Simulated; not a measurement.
## Stiffness of compounds in space group Fm-3m

These are results of DFT, r2SCAN, all-electron LAPW, scalar-relativistic, not measurements.

All compounds have space group Fm-3m with 2 atoms in the primitive cell. V0, B0 and B0′ come from third-order Birch–Murnaghan fits to pressures at five volumes, with shape and internal coordinates held; prototypes and MP cells needn't be known phases. No run is spin-polarised.

No spin–orbit coupling, which matters for the heavy atoms here.

LaS: La 4a (0.000 0.000 0.000), S 4b (0.500 0.000 0.000); MP-relaxed cell mp-2350; 11×11×11 mesh, smearing 0.05 eV; no spin
YN: Y 4a (0.000 0.000 0.000), N 4b (0.500 0.000 0.000); MP-relaxed cell mp-2114; 13×13×13 mesh, smearing 0.08 eV; no spin
TlBr: Tl 4a (0.000 0.000 0.000), Br 4b (0.500 0.000 0.000); MP-relaxed cell mp-568560; 6×6×6 mesh, smearing 0.02 eV; no spin
LaSb: La 4a (0.000 0.000 0.000), Sb 4b (0.500 0.000 0.000); MP-relaxed cell mp-1065; 9×9×9 mesh, smearing 0.05 eV; no spin
MgSe: Mg 4a (0.000 0.000 0.000), Se 4b (0.500 0.000 0.000); MP-relaxed cell mp-10760; 10×10×10 mesh, smearing 0.01 eV; no spin
BaS: Ba 4a (0.000 0.000 0.000), S 4b (0.500 0.000 0.000); MP-relaxed cell mp-1500; 7×7×7 mesh, smearing 0.02 eV; no spin

**Question.** Order the compounds by bulk modulus, lowest first.
A. LaSb
B. MgSe
C. LaS
D. YN
E. BaS
F. TlBr

**Answer.** F (19 GPa), E (45 GPa), A (55 GPa), B (66 GPa), C (84 GPa), D (169 GPa).

Timing: 30 timed runs behind this (inputs of 2 atoms) took 5.8 to 63 s of wall time each (median 18 s), on one thread of Arm Neoverse V1 (where recorded). Launch command of the longest: `dft run input.yaml --threads 1 --pin off --max-ram 2048MiB --backend cpu --events-out ev --progress --plain --runs-dir out`. Some hosts were shared, so the times are rough. The program was a development build.
